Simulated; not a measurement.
CuO (Tenorite): the effect of target pressure

Crystal: CuO (Tenorite).

```
Cu O
1.0
     2.34465   -1.71340    0.00000
     2.34465    1.71340    0.00000
    -0.86055    0.00000    5.05944
Cu O
2 2
Direct
  0.49680 0.00320 0.50000
  0.00320 0.49680 0.00000
  0.40560 0.57140 0.75370
  0.57140 0.40560 0.25370
```

Alike in all runs:

| Property | Result |
| --- | --- |
| Program | unnamed code |
| Task | relaxation of cell and atoms |
| Functional | PBE |
| Potentials or basis | built-in PAW |
| Cutoff | 420 eV (not typed: the program's choice for these potentials) |
| k mesh | 10 × 10 × 5 |
| Occupations | fermi-dirac, width 0.05 eV |
| Spin | no spin polarisation |

Each run relaxes the cell or the atoms first.

```tsv
target pressure	relaxed volume (Å³/atom)
0 GPa	11.20
2 GPa	11.04
5 GPa	?
10 GPa	10.47
20 GPa	9.23
30 GPa	8.66
```

Problem. What does the run with target pressure 5 GPa give?

Solution. Relaxed volume 10.82 Å³/atom.

Worked out: A parabola through the other rows of the relaxed volume, of slope -0.096 Å³/atom per GPa there, gives 10.76 Å³/atom, against the run's 10.82.

Caveats: the plane-wave basis is chosen anew once the cell has moved, so the energies of steps on either side of that aren't comparable; the run has no spin polarisation.

Time and hardware: 6 timed runs behind this (PBE cell relaxation; inputs of 4 atoms) took 68 s to 3.6 min of wall time each (median 2.2 min), on 2 threads of Intel Xeon Platinum 8559C (Emerald Rapids). Launch command: `dft run input.yaml --threads 2 --pin off --max-ram 5632MiB --backend cpu --events-out ev --progress --plain --runs-dir out`. The hosts were shared with other jobs. The program was a development build.
